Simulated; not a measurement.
**ZnS with Ag replacing Zn: field gradients at two levels of theory**

Cell: a supercell of ZnS (space group P6_3mc) built from a structure deposited in the COD, with the ions relaxed around the defect (PBE).

Space group P31m (No. 157); a = 6.6211, c = 12.5200 Å, γ = 120.00°.

```
site  Wyckoff  site symmetry       x       y       z
 Zn1       3c            ..m  0.6628  0.6628  0.0019
 Zn4       3c            ..m  0.6657  0.6657  0.4999
  Ag       1a            3.m  0.0000  0.0000  0.2515
 Zn8       2b            3..  0.3333  0.6667  0.2461
Zn10       3c            ..m  0.0000  0.6694  0.7508
 S13       3c            ..m  0.6485  0.6485  0.1837
 S16       3c            ..m  0.6634  0.6634  0.6882
 S19       1a            3.m  0.0000  0.0000  0.4507
 S20       2b            3..  0.3333  0.6667  0.4367
 S22       3c            ..m  0.0000  0.6702  0.9361
```

One atom of each set is listed.

First run. Method: Kohn–Sham DFT, PBE, plane waves and PAW, scalar-relativistic, 420 eV cutoff, Γ-centred 3×3×2 k-points, Fermi–Dirac smearing 0.01 eV, cell charge -1.

```csv
site,V_zz (10²¹ V/m²),η
Zn1,-2.49,0.39
Zn4,-1.73,0.52
Ag,0.98,0.00
Zn8,2.93,0.00
Zn10,-0.87,0.21
S13,-4.06,0.75
S16,-1.01,0.41
S19,-4.67,0.00
S20,-0.55,0.00
S22,-0.73,0.66
```

Second run. The same atoms and settings, except that the functional is r2SCAN and the cutoff is 500 eV.

Q: What does the second run give?

A: 

| site | V_zz | η | change of V_zz |
| --- | --- | --- | --- |
| Zn1 | -2.59 | 0.37 | -0.10 |
| Zn4 | -1.79 | 0.54 | -0.06 |
| Ag | 1.00 | 0.00 | +0.02 |
| Zn8 | 2.98 | 0.00 | +0.05 |
| Zn10 | -0.88 | 0.22 | -0.01 |
| S13 | -3.99 | 0.75 | +0.07 |
| S16 | -1.03 | 0.39 | -0.02 |
| S19 | -4.61 | 0.00 | +0.06 |
| S20 | -0.53 | 0.00 | +0.02 |
| S22 | -0.70 | 0.66 | +0.03 |

The largest change of V_zz is on Zn1, from -2.49 to -2.59. In per cent, |V_zz| changes by +1 to +4 on Zn, +3 on Ag, -5 to +1 on S (all sites that start above 0.5).

The defect repeats with the cell of 24 atoms, so it feels its images: sites between two images don't show the values beside a lone defect, and zeros or small values of η there can come from the images' arrangement. S and Zn carry a gradient in the pure host already, so the values there aren't the defect's effect alone. The relaxation keeps the site symmetry 3m of the start, so the impurity can move only along its axis; a start off the site could end lower. A uniform background compensates the cell's charge. Without spin–orbit coupling (the program notes it for Ag) the gradients can shift by some per cent, and by up to a factor of two, as the program warns.
For the second run: With these PAW files V_zz is typically within 2 to 3 % of all-electron values, but misses above 10 % occur on Zn.

Two timed runs behind this (inputs of 24 atoms) took 2.6 min of wall time each, on one thread of Arm Neoverse V1. Launch command: `dft run input.yaml --threads 1 --pin off --max-ram 3072MiB --backend cpu --events-out ev --progress --plain --runs-dir out`. The machines were shared with other jobs. The program was a development build.
